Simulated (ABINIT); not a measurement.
Mg3Si:

```xyz
4
Lattice="3.1273 0.0000 0.0000 0.0000 4.9352 0.0000 0.0000 0.0000 5.1963" Properties=species:S:1:pos:R:3 pbc="T T T"
Si    1.5636    0.0000    0.8541
Mg    1.5636    2.4676    4.3721
Mg    0.0000    2.4676    1.6965
Mg    0.0000    0.0000    3.4700
```

The cell comes from a database or a generator and needn't be the stable form of this composition.

```yaml
Program: ABINIT 10.8.3 (patched build)
Task: relaxation of cell and atoms
Functional: LDA
Potentials_or_basis: JTH PAW LDA v2.0
Cutoff: 517 eV
k_mesh: 9 × 6 × 5
Occupations: fermi-dirac, width 0.05 eV
Spin: no spin polarisation
```

At the start: pressure -2.6 GPa; volume 20.05 Å³/atom.

Task: How do energy, volume and symmetry change on relaxing?

Result: Over 28 steps the energy falls by 22.9 meV/atom and the volume is 18.84 Å³/atom (-6.0 %); space group Pmm2 (No. 25, to 0.05 Å).

The path:
| step | energy change (eV) | largest force (eV/Å) | pressure (GPa) | volume (Å³) |
| --- | --- | --- | --- | --- |
| 1 | 0.0000 | 0.0373 | -2.61 | 80.20 |
| 2 | -0.0100 | 0.0357 | -2.29 | 79.56 |
| 3 | -0.0413 | 0.0143 | 0.26 | 75.22 |
| 4 | -0.0419 | 0.0127 | 0.07 | 75.50 |
| 5 | -0.0434 | 0.0120 | -0.20 | 75.87 |
| 6 | -0.0525 | 0.0263 | -1.18 | 77.33 |
| 7 | 0.3212 | 0.2041 | -3.14 | 83.70 |
| 8 | -0.0590 | 0.0425 | -1.22 | 77.37 |
| 9 | -0.0649 | 0.0566 | -1.24 | 77.38 |
| 10 | 0.7296 | 0.2856 | 2.84 | 75.81 |
| 11 | -0.0770 | 0.0790 | -0.91 | 76.86 |
| 12 | -0.0818 | 0.0906 | -0.67 | 76.50 |
| 13 | -0.0851 | 0.0995 | -0.17 | 75.76 |
| 14 | -0.0864 | 0.0943 | 0.06 | 75.40 |
| 15 | -0.0880 | 0.0804 | 0.30 | 75.03 |
| 16 | -0.0891 | 0.0669 | 0.34 | 74.96 |
| 17 | -0.0904 | 0.0527 | 0.20 | 75.14 |
| 18 | -0.0907 | 0.0486 | 0.05 | 75.36 |
| 19 | -0.0908 | 0.0424 | -0.02 | 75.47 |
| 20 | -0.0909 | 0.0346 | -0.06 | 75.52 |
| 21 | -0.0911 | 0.0246 | -0.10 | 75.57 |
| 22 | -0.0912 | 0.0299 | -0.09 | 75.55 |
| 23 | -0.0913 | 0.0341 | -0.04 | 75.47 |
| 24 | -0.0914 | 0.0309 | 0.01 | 75.40 |
| 25 | -0.0914 | 0.0256 | 0.03 | 75.37 |
| 26 | -0.0914 | 0.0159 | 0.05 | 75.34 |
| 27 | -0.0915 | 0.0092 | 0.05 | 75.34 |
| 28 | -0.0915 | 0.0059 | 0.03 | 75.38 |

Final structure:
```
Si Mg
1.0
     2.90111    0.00000    0.00000
     0.00000    4.92472    0.00000
     0.00000    0.00000    5.27601
Si Mg
1 3
Direct
  0.50000 0.00000 0.16158
  0.50000 0.50000 0.84530
  0.00000 0.50000 0.33116
  0.00000 0.00000 0.66197
```

Time and hardware: the LDA cell relaxation behind this (4 atoms in its input) took 12 min on 4 MPI ranks of Arm Neoverse V1. Launch command: `mpirun --bind-to none -np 4 abinit run.abi > log 2>&1`. The host was shared with other jobs.
